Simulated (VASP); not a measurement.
A run of VASP 6.6.1:

The input INCAR:

```
SYSTEM = CaSn
PREC     = Accurate       ! precision mode
ENCUT    = 520            ! plane-wave cutoff, eV
EDIFF    = 1E-6           ! SCF threshold, eV
ISMEAR   = 1              ! smearing method
SIGMA    = 0.06802846561497 ! smearing width, eV
LREAL    = .False.        ! projectors in reciprocal space
LASPH    = .True.         ! aspherical terms in the spheres
NELM     = 100            ! most SCF steps
ALGO     = Normal         ! electronic algorithm
ISIF     = 2              ! what is computed and relaxed
LWAVE    = .False.        ! write WAVECAR
LCHARG   = .False.        ! write CHGCAR
GGA      = PE             ! functional
NBANDS   = 32             ! bands
```

KPOINTS

```
Automatic mesh
0
Gamma
  4 4 4
  0 0 0
```

Contents of POSCAR:

```
CaSn
1.0
    2.4137587036     -5.7536516561      0.0000000000
    2.4137587036      5.7536516561      0.0000000000
    0.0000000000      0.0000000000      4.3832095700
Ca Sn
2 2
Direct
    0.1333139000      0.8666861000      0.2500000000
    0.8666861000      0.1333139000      0.7500000000
    0.4156536000      0.5843464000      0.2500000000
    0.5843464000      0.4156536000      0.7500000000
```

Potentials or basis: VASP PAW PBE potentials, release 64 (Ca_sv, Sn_d).

Launch:

```bash
$ cat potpaw_PBE.64/Ca_sv/POTCAR potpaw_PBE.64/Sn_d/POTCAR > POTCAR
$ mpirun -np 1 vasp_std > vasp.out
```

Hardware: 1 thread of Intel(R) Xeon(R) Platinum 8488C (Sapphire Rapids) (shared host).

Estimate the wall time of this run.

It took 110 s on 1 thread of Intel(R) Xeon(R) Platinum 8488C (Sapphire Rapids) (shared host), peak memory 0.3 GiB. Counts: scf iterations 13, k points 21.
